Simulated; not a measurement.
An 8-atom cell of ZnSiAs2 (I-42d) from a materials database, relaxed with r2SCAN. It is tetragonal, I-42d (No. 122); a = 5.604 Å, c = 10.930 Å in the conventional setting, 21.46 Å³ an atom. Zn is surrounded by 4 As at 2.45 Å; Si is surrounded by 4 As at 2.37 Å; As is surrounded by 2 Si at 2.37 Å and 2 Zn at 2.45 Å.

```xyz
8
Lattice="-2.8022 2.8022 5.4650 2.8022 -2.8022 5.4650 2.8022 2.8022 -5.4650" Properties=species:S:1:pos:R:3 pbc="T T T"
Zn    0.0000    0.0000    0.0000
Zn    0.0000    2.8022    2.7325
Si    0.0000    0.0000    5.4650
Si    2.8022    0.0000    2.7325
As    1.3290    1.4011    6.8312
As    1.4011   -1.3290    4.0987
As    1.4011    4.1312   -1.3662
As    1.4732    1.4011    1.3662
```

4 runs of a PAW code on this cell differ in the functional (and in the settings that go with it). Levels are in eV from each run's valence top; v1 is the last filled band, c1 the first empty one.

Run A, mean stress 0.0 GPa (compression positive):

| point | v2 | v1 | c1 | c2 |
| --- | --- | --- | --- | --- |
| Γ | -0.13 | 0.00 | 1.43 | 1.66 |
| X | -0.67 | -0.67 | 1.61 | 1.61 |
| P | -1.04 | -1.04 | 2.41 | 2.41 |
| N | -1.56 | -0.89 | 2.74 | 2.89 |
| M | -1.24 | -1.24 | 1.61 | 1.61 |
| S | -1.15 | -0.71 | 1.72 | 2.79 |

Run B, mean stress +0.7 GPa (compression positive):

| point | v2 | v1 | c1 | c2 |
| --- | --- | --- | --- | --- |
| Γ | -0.13 | 0.00 | 1.77 | 2.08 |
| X | -0.70 | -0.70 | 2.01 | 2.01 |
| P | -1.09 | -1.09 | 2.82 | 2.82 |
| N | -1.61 | -0.93 | 3.21 | 3.38 |
| M | -1.30 | -1.30 | 1.95 | 1.95 |
| S | -1.19 | -0.74 | 2.11 | 3.23 |

Run C, mean stress +2.4 GPa (compression positive):

| point | v2 | v1 | c1 | c2 |
| --- | --- | --- | --- | --- |
| Γ | -0.13 | 0.00 | 1.15 | 1.16 |
| X | -0.64 | -0.64 | 1.24 | 1.24 |
| P | -1.02 | -1.02 | 2.08 | 2.08 |
| N | -1.53 | -0.87 | 2.43 | 2.57 |
| M | -1.20 | -1.20 | 1.33 | 1.33 |
| S | -1.12 | -0.68 | 1.45 | 2.47 |

Run D, mean stress +1.8 GPa (compression positive):

| point | v2 | v1 | c1 | c2 |
| --- | --- | --- | --- | --- |
| Γ | -0.13 | 0.00 | 1.54 | 1.61 |
| X | -0.67 | -0.67 | 1.66 | 1.66 |
| P | -1.05 | -1.05 | 2.51 | 2.51 |
| N | -1.57 | -0.90 | 2.87 | 3.02 |
| M | -1.24 | -1.24 | 1.71 | 1.71 |
| S | -1.16 | -0.71 | 1.85 | 2.90 |

Task: Match the runs to PBE, r2SCAN, HSE06, DDH-PBE0.

Result: A is r2SCAN, B is HSE06, C is PBE, D is DDH-PBE0. In order of the gap: PBE 1.15, r2SCAN 1.43, DDH-PBE0 1.54, HSE06 1.77 eV. The stress vanishes for r2SCAN, which relaxed the cell.

The values are computed, spin-unpolarised, and not measurements.

Spin-orbit coupling is left out.

The stress of a hybrid is loosely converged in these runs.

Run times: 7 timed runs behind this (inputs of 8 atoms; 1 unconverged or failed) lasted 24 s to 6.2 min of wall time each (median 64 s), on 2 threads of AMD EPYC 7R13 (Zen 3), plus one NVIDIA H100 GPU for 2 of the runs. Of these: r2SCAN single point, 24 s on 2 threads; PBE band structure, 24 s on 2 threads; PBE relaxation, 40 s on 2 threads; r2SCAN relaxation, 64 s on 2 threads; HSE06 single point, 1.8 min on one NVIDIA H100 GPU, with 2 threads. Launch command of the longest: `dft run input.yaml --threads 2 --pin off --max-ram 20275MiB --backend cpu --events-out ev --progress --plain --runs-dir out`. The times give a sense of scale, and aren't a controlled comparison. The hosts were shared, and the program was a development build.
